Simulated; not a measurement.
FeIr (R-3m); parallel moments on spinors.

```
Fe Ir
1.0
     1.35843    0.78429    4.24978
    -1.35843    0.78429    4.24978
     0.00000   -1.56858    4.24978
Fe Ir
1 1
Direct
  0.00000 0.00000 0.00000
  0.50000 0.50000 0.50000
```

The source of the geometry is a structure from the Materials Project; atoms and cell stay fixed.

Functional, mesh and filling: PBE, 14×14×14 k mesh, Fermi–Dirac smearing of 0.05 eV. LAPW is all-electron LAPW. Site moments are integrated in spheres about the atoms. Start moments (μB): Fe1 2.6, Ir2 0.2.

The self-consistent cycle went as follows.

| iteration | Harris–Foulkes energy less the last (meV) | density residual (eV) | ∫|m| (μB) |
| --- | --- | --- | --- |
| 1 | -305.636 | 2.1e+00 | 2.2961 |
| 2 | -558.579 | 2.2e+00 | 2.7126 |
| 3 | 1.338 | 2.4e-01 | 2.5871 |
| 4 | 23.445 | 2.2e-02 | 2.6710 |
| 5 | 16.681 | 1.8e-03 | 2.7073 |
| 6 | 11.495 | 4.0e-03 | 2.7185 |
| 7 | 8.176 | 6.7e-05 | 2.7437 |
| 8 | 5.656 | 2.5e-05 | 2.7625 |
| 9 | 1.132 | 6.1e-04 | 2.8173 |
| 10 | 0.152 | 8.7e-04 | 2.8488 |
| 11 | -0.154 | 1.3e-03 | 2.8681 |
| 12 | -0.151 | 2.6e-04 | 2.8605 |
| 13 | -0.106 | 9.7e-04 | 2.8696 |
| 14 | 0.004 | 7.4e-05 | 2.8672 |
| 15 | 0.004 | 2.0e-05 | 2.8684 |
| 16 | 0.000 | 3.3e-06 | 2.8733 |
| 17 | 0.000 | 2.3e-06 | 2.8735 |
| 18 | 0.000 | 7.0e-07 | 2.8733 |
| 19 | 0.000 | 1.9e-07 | 2.8732 |
| 20 | 0.000 | 6.1e-09 | 2.8730 |

Site moments (μB): Fe1 (0.00, 0.00, 2.63); Ir2 (0.00, 0.00, 0.16). Cell moment 2.76 μB.

The runs typed with the search for lower states off end where their start leads. Spin–orbit coupling is left out although heavy atoms are present. These are results for the start and cell typed. The real compound can order otherwise, in a larger cell, or not at all, since semilocal functionals at zero temperature often overstate magnetism.

Run time: the run behind this (2 atoms in its input) took 15 min of wall time on 2 threads of Arm Neoverse V1, with a peak memory of 2.3 GiB. The command was `dft run input.yaml --threads 2 --pin off --max-ram 4096MiB --backend cpu --events-out ev --progress --plain --runs-dir out`. The host was shared with other jobs. The program was a development build.
